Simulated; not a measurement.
BaH2 — coordination and ²H quadrupole coupling

Cell: a Materials Project structure (computed, not necessarily an observed phase).

Space group Pnma (No. 62); a = 6.8428, b = 4.1783, c = 7.8908 Å.

```
site  Wyckoff  site symmetry       x       y       z
  Ba       4c            .m.  0.7605  0.2500  0.3871
  H5       4c            .m.  0.5282  0.2500  0.6808
  H9       4c            .m.  0.3549  0.7500  0.9284
```

One atom of each set is listed.

Level of theory: DFT, r2SCAN, plane waves and PAW, scalar-relativistic, 500 eV cutoff, Γ-centred 4×7×4 k-points, Fermi–Dirac smearing 0.02 eV.

Q(²H) = 2.858 mb.

(1) Order the H environments from the weakest to the strongest quadrupole coupling.
A. H5: 5 Ba at 2.81–3.02 Å
B. H9: 4 Ba at 2.61–2.65 Å

## Answers

(1) A (0.002 MHz, η = 0.36), B (0.004 MHz, η = 0.51).

Without spin–orbit coupling (the program notes it for Ba) the gradients can shift by some per cent, and by up to a factor of two, as the program warns.

Run time: the run behind this (12 atoms in its input) took 50 s of wall time on one thread of Arm Neoverse V1. Command: `dft run input.yaml --threads 1 --pin off --max-ram 2560MiB --backend cpu --events-out ev --progress --plain --runs-dir out`. The host was shared with other jobs. The program was a development build.
